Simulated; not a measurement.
**Te2W under changes of volume**

One of the cells (25.750 Å³/atom); the others are scaled copies at fixed shape and fractional positions:

```
W Te
1.0
     3.49600    0.00000    0.00000
     0.00000    6.28200    0.00000
     0.00000    0.00000   14.07000
W Te
4 8
Direct
  0.00000 0.90050 0.50000
  0.50000 0.09950 0.00000
  0.50000 0.54140 0.51490
  0.00000 0.45860 0.01490
  0.50000 0.80020 0.36000
  0.00000 0.19980 0.86000
  0.00000 0.85170 0.11070
  0.50000 0.14830 0.61070
  0.50000 0.35590 0.15510
  0.00000 0.64410 0.65510
  0.00000 0.29410 0.40350
  0.50000 0.70590 0.90350
```

```yaml
Program: an electronic-structure code
Functional: exchange-only PBE
Potentials_or_basis: built-in PAW
Cutoff: "420 eV (not typed: the program's choice for these potentials)"
k_mesh: 8 × 5 × 2
Occupations: fermi-dirac, width 0.05 eV
Spin: no spin polarisation
```

| volume (Å³/atom) | energy over the lowest point (meV/atom) | pressure (GPa) | largest force (eV/Å) |
| --- | --- | --- | --- |
| 24.205 | ? | ? | ? |
| 24.720 | 244.18 | 22.2 | 2.070 |
| 25.235 | 177.94 | 19.1 | 1.686 |
| 25.750 | 121.26 | 16.2 | 1.331 |
| 26.265 | 73.23 | 13.7 | 1.003 |
| 26.780 | 33.05 | 11.4 | 0.700 |
| 27.295 | 0.00 | 9.2 | 0.421 |

**Question.** What does the run at 24.205 Å³/atom give?

**Answer.** Energy over the lowest point 320.97 meV/atom; pressure 25.6 GPa; largest force 2.486 eV/Å.

Worked out: A Birch-Murnaghan fit of order 3 (a polynomial in V^(-2/3)) to the other rows has no minimum within the range. It gives 320.97 meV/atom at 24.205 Å³/atom, against the run's 320.97, and -dE/dV = 25.6 GPa, against 25.6.

Energies are extrapolated to zero smearing.

Caveats: the PAW data sets come from PBE, with cores solved anew for the run's functional, which leaves a small shift of forces and pressure; forces of over 1 eV/Å show positions far from the minimum, so gaps and moduli don't describe the material at rest (some runs).

Cost: 7 timed runs behind this (inputs of 12 atoms) needed 38 to 61 s of wall time each (median 56 s), on 2 threads of AMD EPYC 7B13 (Zen 3). Launch command: `dft run input.yaml --threads 2 --pin off --max-ram 5120MiB --backend cpu --events-out ev --progress --plain --runs-dir out`. The hosts were shared, so the times are rough. The program was a development build.
